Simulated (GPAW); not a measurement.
The system is ZnS.

```xyz
2
Lattice="0.0000 2.7020 2.7020 2.7020 0.0000 2.7020 2.7020 2.7020 0.0000" Properties=species:S:1:pos:R:3 pbc="T T T"
Zn    4.0530    4.0530    4.0530
S     0.0000    0.0000    0.0000
```

- Program: GPAW 26.7.0
- Task: relaxation of cell and atoms
- Functional: RPBE
- Potentials or basis: the program's PAW data sets (release 1.2.1) made for this functional
- Cutoff: 600 eV
- Basis: pw
- k mesh: 9 × 9 × 9
- Occupations: fermi-dirac, width 0.05 eV
- Spin: no spin polarisation

At the start: pressure 4.5 GPa; volume 19.73 Å³/atom.

Question: How do energy, volume and symmetry change on relaxing?

Answer: Over 3 steps the energy falls by 17.2 meV/atom and the volume is 20.92 Å³/atom (+6.1 %); space group F-43m (No. 216, to 0.05 Å).

The path:
```csv
step,energy change (eV),largest force (eV/Å),pressure (GPa),volume (Å³)
1,0.0000,0.0000,4.49,39.45
2,-0.0119,0.0000,3.54,39.92
3,-0.0345,0.0000,0.23,41.85
```

Final structure:
```
Zn S
1.0
     0.00000    2.75563    2.75563
     2.75563    0.00000    2.75563
     2.75563    2.75563    0.00000
Zn S
1 1
Direct
  0.75000 0.75000 0.75000
  0.00000 0.00000 0.00000
```

Caveat: the real-space grid changes only in steps as the cell moves.

The RPBE cell relaxation behind this (2 atoms in its input) took 61 s of wall time on one thread of Arm Neoverse V1. The host was shared with other jobs, which can slow a run.
